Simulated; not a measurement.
**Spin–orbit splittings in ScS**

```
Sc S
1.0
     0.00000    2.58300    2.58300
     2.58300    0.00000    2.58300
     2.58300    2.58300    0.00000
Sc S
1 1
Direct
  0.50000 0.50000 0.50000
  0.00000 0.00000 0.00000
```

Atom numbers follow the list: Sc1, S2.

Conventional cell: a = 5.166 Å, b = 5.166 Å, c = 5.166 Å, α = 90.00°, β = 90.00°, γ = 90.00°. Around Sc (atom 1) lie 6 S at 2.58 Å. S (atom 2) is surrounded by 6 Sc at 2.58 Å.

The cell is COD entry 1539525, as deposited and not checked against the literature; nothing was relaxed.

Spin polarisation is left out, and whether a magnetic state lies lower isn't shown here.

Methods: DFT, PBE, all-electron LAPW, scalar-relativistic; DFT, PBE, all-electron LAPW, Dirac equation with spin-orbit coupling.

The runs use a Γ-centred 10×10×10 k mesh, Fermi–Dirac smearing of 0.02 eV, basis error target 0.25 meV/atom, no spin polarisation.

Levels between -4 and 3 eV, each run counted from its own valence-band top where it has a gap, else its Fermi level. Scalar levels are listed once for both spins; with the coupling every spinor state is counted. Levels near the edges of the range can cross them.

At Γ (0.000, 0.000, 0.000) the scalar-relativistic levels are -3.06 (×3), -0.37 (×3), 0.13 (×2), 2.61. What are they with spin–orbit coupling?

-3.13 (×2), -3.02 (×4), -0.38 (×4), -0.37 (×2), 0.13 (×4), 2.61 (×2).

At W (0.500, 0.250, 0.750) the scalar-relativistic levels are 0.74 (×2), 1.90, 2.27, 2.31. What are they with spin–orbit coupling?

0.73 (×2), 0.75 (×2), 1.90 (×2), 2.27 (×2), 2.32 (×2).

Of two timed runs behind this (inputs of 2 atoms), the shorter took 19 s of wall time and the longer 1.9 min, on one thread (processor not recorded). The program was a development build.
